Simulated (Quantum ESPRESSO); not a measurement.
# CaH2O2 (Portlandite) under changes of volume

One of the cells (10.957 Å³/atom); the others are scaled copies at fixed shape and fractional positions:

```
Ca O H
1.0
     3.58900    0.00000    0.00000
    -1.79450    3.10817    0.00000
     0.00000    0.00000    4.91100
Ca O H
1 2 2
Direct
  0.00000 0.00000 0.00000
  0.66667 0.33333 0.23410
  0.33333 0.66667 0.76590
  0.66667 0.33333 0.42850
  0.33333 0.66667 0.57150
```

```yaml
Program: Quantum ESPRESSO 7.5
Functional: PBEsol
Potentials_or_basis: GBRV 1.5 PBEsol
Cutoff: 612 eV
Density_cutoff: 4898 eV
k_mesh: 9 × 9 × 6
Occupations: fermi-dirac, width 0.05 eV
Spin: no spin polarisation
```

| volume (Å³/atom) | energy over the lowest point (meV/atom) | pressure (GPa) | gap on the mesh (eV) |
| --- | --- | --- | --- |
| 10.299 | 19.77 | 8.1 | 4.36 |
| 10.518 | 10.31 | 5.6 | 4.28 |
| 10.738 | ? | ? | ? |
| 10.957 | 0.71 | 1.4 | 4.12 |
| 11.176 | 0.00 | -0.5 | 4.04 |
| 11.395 | 1.67 | -2.1 | 3.97 |
| 11.614 | 5.50 | -3.6 | 3.90 |

Question: What does the run at 10.738 Å³/atom give?

Answer: Energy over the lowest point 4.05 meV/atom; pressure 3.4 GPa; gap on the mesh 4.20 eV.

Worked out: A Birch-Murnaghan fit of order 3 (a polynomial in V^(-2/3)) to the other rows has its minimum at 11.13 Å³/atom with B0 = V·E''(V) = 90 GPa and B' = 4.0 at fixed shape and positions, which overstates the stiffness. It gives 4.04 meV/atom at 10.738 Å³/atom, against the run's 4.05, and -dE/dV = 3.5 GPa, against 3.4. 

Energies are extrapolated to zero smearing.

Caveats: an odd mesh through Γ misses points on the zone boundary, where band edges often lie.

Cost: 7 timed runs behind this (PBEsol single point; inputs of 5 atoms) needed 11 to 13 s of wall time each (median 11 s), on 2 MPI ranks of Intel Xeon 6975P-C (Granite Rapids). Launch command: `OMP_NUM_THREADS=1 mpirun -n 2 pw.x -nk 2 -in pw.in > pw.out`. The hosts were shared, so the times are rough.
